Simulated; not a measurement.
**Does relaxation matter for the field gradients of Rb2LiGaF6?**

Start: a COD entry, taken as it stands.

Space group R-3m:H (No. 166); a = 5.8630, c = 28.5630 Å, γ = 120.00°.

| site | Wyckoff | site symmetry | x | y | z |
| --- | --- | --- | --- | --- | --- |
| Rb1 | 6c | 3m | 0.0000 | 0.0000 | 0.1274 |
| Rb3 | 6c | 3m | 0.0000 | 0.0000 | 0.2822 |
| Li | 6c | 3m | 0.0000 | 0.0000 | 0.4016 |
| Ga7 | 3a | -3m | 0.0000 | 0.0000 | 0.0000 |
| Ga8 | 3b | -3m | 0.0000 | 0.0000 | 0.5000 |
| F9 | 18h | .m | 0.1474 | 0.8526 | 0.4600 |
| F15 | 18h | .m | 0.1788 | 0.8212 | 0.6290 |

One atom of each set is listed; the run and its k-mesh use a cell of 20 atoms with edges of 10.10, 10.10, 10.10 Å.

Computed with an electronic-structure code: DFT, PBE, plane waves and PAW, scalar-relativistic, 420 eV cutoff, Γ-centred 5×5×5 k-points, Fermi–Dirac smearing 0.02 eV.

The largest force at the start is 0.63 eV/Å. Relaxing the ions at fixed cell moves them by 0.065 Å at most (atom 5, Li) and 0.034 Å rms.

```csv
site,moved (Å),first shell before,first shell after,V_zz before (10²¹ V/m²),η before
Rb1,0.007,12 F at 2.94–3.01 Å,12 F at 2.94–3.01 Å,0.87,0.00
Rb3,0.032,12 F at 2.87–3.12 Å,12 F at 2.86–3.09 Å,0.83,0.00
Li,0.065,6 F at 2.02–2.24 Å,6 F at 2.01–2.19 Å,0.045,0.00
Ga7,0.000,6 F at 1.90 Å,6 F at 1.93 Å,0.88,0.00
Ga8,0.000,6 F at 1.88 Å,6 F at 1.91 Å,-1.71,0.00
F9,0.033,"1 Ga at 1.88 Å, 1 Li at 2.24 Å, angle 85°","1 Ga at 1.91 Å, 1 Li at 2.19 Å, angle 84°",7.79,0.21
F15,0.031,"1 Ga at 1.90 Å, 1 Li at 2.02 Å, angle 171°","1 Ga at 1.93 Å, 1 Li at 2.01 Å, angle 173°",9.61,0.01
```

Q: How do the gradients change?

A: 

| site | V_zz after | η after | change of V_zz |
| --- | --- | --- | --- |
| Rb1 | 0.73 | 0.00 | -0.14 |
| Rb3 | 0.76 | 0.00 | -0.07 |
| Li | 0.049 | 0.00 | 0.00 |
| Ga7 | 0.79 | 0.00 | -0.09 |
| Ga8 | -1.84 | 0.00 | -0.13 |
| F9 | 8.29 | 0.20 | +0.50 |
| F15 | 10.00 | 0.01 | +0.39 |

The largest change of V_zz is on F9, from 7.79 to 8.29. In per cent, |V_zz| changes by -16 to -8 on Rb, -11 to +8 on Ga, +4 to +6 on F (all sites that start above 0.5).

Without spin–orbit coupling (the program notes it for Rb) the gradients can shift by some per cent, and by up to a factor of two, as the program warns.

Timing: of two timed runs behind this (inputs of 20 atoms), the shorter took 43 s of wall time and the longer 2.4 min, on one thread of Arm Neoverse V2. Launch command: `dft run input.yaml --threads 1 --pin off --max-ram 3072MiB --backend cpu --events-out ev --progress --plain --runs-dir out`. The hosts were shared, and the program was a development build.
